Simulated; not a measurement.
The system is CsI.

```
CELL_PARAMETERS angstrom
4.56670 0.00000 0.00000
0.00000 4.56670 0.00000
0.00000 0.00000 4.56670
ATOMIC_POSITIONS crystal
Cs 0.00000 0.00000 0.00000
I 0.50000 0.50000 0.50000
```

| Property | Result |
| --- | --- |
| Program | unnamed code |
| Task | relaxation of cell and atoms |
| Functional | RPBE |
| Dispersion | D4 |
| Potentials or basis | all-electron LAPW, scalar-relativistic |
| Basis error allowed | 0.002 eV/atom |
| k mesh | 6 × 6 × 6 |
| Occupations | gaussian, width 0.1 eV |
| Spin | collinear spin, program default start, total moment locked |
| Fixed moment | 0 μB |

At the start: volume 47.62 Å³/atom.

Problem. Where does the relaxation end?

Solution. Over 5 steps the energy falls by 10.0 meV/atom and the volume is 51.51 Å³/atom (+8.2 %); space group Pm-3m (No. 221, to 0.05 Å).

The path:
```
step  energy change (eV)  largest force (eV/Å)  volume (Å³)
   1              0.0000                0.0000        95.24
   2             -0.0107                0.0000        97.62
   3             -0.0198                0.0000       102.35
   4             -0.0200                0.0000       103.02
   5             -0.0199                0.0000       103.02
```

Final structure:
```xyz
2
Lattice="4.6879 0.0000 0.0000 0.0000 4.6879 0.0000 0.0000 0.0000 4.6879" Properties=species:S:1:pos:R:3 pbc="T T T"
Cs    0.0000    0.0000    0.0000
I     2.3440    2.3440    2.3440
```

Caveat: the total moment is fixed, so each spin has its own Fermi level.

Timing: the RPBE+D4 cell relaxation behind this (2 atoms in its input) took 22 s on one thread of AMD EPYC 7R43 (Zen 3), with a peak memory of 0.36 GiB. Command: `dft run input.yaml --threads 1 --pin off --max-ram 2560MiB --backend cpu --events-out ev --progress --plain --runs-dir out`. The host was shared with other jobs. The program was a development build.
